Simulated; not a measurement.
## Two runs on LiHg

The cell is COD entry 9008816, as deposited and not checked against the literature; nothing was relaxed.

First run: DFT, PBE, all-electron LAPW, scalar-relativistic.

Command: `dft run input.yaml --threads 1 --pin off --max-ram 2048MiB --backend cpu --events-out ev --progress --plain --runs-dir out` The run took 17 s on 1 thread of Arm Neoverse V1 (shared host).

```yaml
crystal:
  lattice:
    - [3.287, 0.0, 0.0]
    - [0.0, 3.287, 0.0]
    - [0.0, 0.0, 3.287]
  atoms:
    - { symbol: Li, position: [0.0, 0.0, 0.0] }
    - { symbol: Hg, position: [0.5, 0.5, 0.5] }
kpoints:
  mp_grid: { grid: [12, 12, 12] }
scf:
  occupations: { method: fermi_dirac, width: 0.05 }
hamiltonian:
  xc: pbe
  pseudopotentials:
    kind: all_electron
    lapw: { basis_error: 0.00025 }
    dirac_shells: { Hg: ["4p", "4d"] }
output:
  forces: true
  stress: true
  eigenvalues: true
```

Result: converged; pressure 1.70 GPa; 9 SCF iterations.

Spin–orbit coupling is left out, though it moves levels of the heavy atoms by tenths of an eV or more.

A second run of a changed input logged this at its end:

```
        0.000000       0.000000      56.348998
  P = ⅓ Tr σ = 56.3490 GPa (563.490 kbar)
--- Band table (eV; the first three rows and the last of 84) ---
  k-point 0: bands = ["-100.0759", "-77.9419", "-77.9413", "-77.9413", "-77.9413", "-77.9409", "-77.9409", "-77.9409", "-48.5488", "-48.5488", "-48.5488", "-33.7122", "5.4643", "6.6993", "6.6993", "8.0279", "8.0279", "8.0279", "23.9815", "23.9815", "24.8237", "29.1108", "29.1108"]
  k-point 1: bands = ["-99.7562", "-77.9419", "-77.9413", "-77.9413", "-77.9413", "-77.9409", "-77.9409", "-77.9409", "-48.5626", "-48.5501", "-48.5501", "-33.4401", "6.7052", "6.7093", "7.0117", "7.9999", "7.9999", "8.0311", "22.8775", "23.9469", "24.5281", "28.6538", "28.6538"]
  k-point 2: bands = ["-99.4269", "-77.9419", "-77.9413", "-77.9413", "-77.9413", "-77.9410", "-77.9409", "-77.9409", "-48.5728", "-48.5535", "-48.5535", "-33.2520", "6.7367", "6.9237", "7.9244", "7.9244", "8.0400", "9.1051", "19.9248", "23.8486", "25.8595", "27.4208", "27.4208"]
  k-point 83: bands = ["-100.0751", "-77.9419", "-77.9413", "-77.9413", "-77.9413", "-77.9410", "-77.9410", "-77.9410", "-48.5819", "-48.5819", "-48.5819", "-33.7038", "7.2365", "7.2365", "7.2365", "8.5501", "8.5501", "15.1577", "16.1532", "16.1532", "16.1532", "21.3791", "36.2605"]
Occupation matrices written to <dir>
```

Problem. What was wrong with the input?

Solution. An enormous or negative U, by this change (others could give a like log):
```diff
@@ -11,4 +11,5 @@
 scf:
   occupations: { method: fermi_dirac, width: 0.05 }
+  max_iter: 60
 hamiltonian:
   xc: pbe
@@ -17,4 +18,5 @@
     lapw: { basis_error: 0.00025 }
     dirac_shells: { Hg: ["4p", "4d"] }
+  hubbard: { sites: [{ species: Li, l: p, u_eff: 40.0 }] }
 output:
   forces: true
```
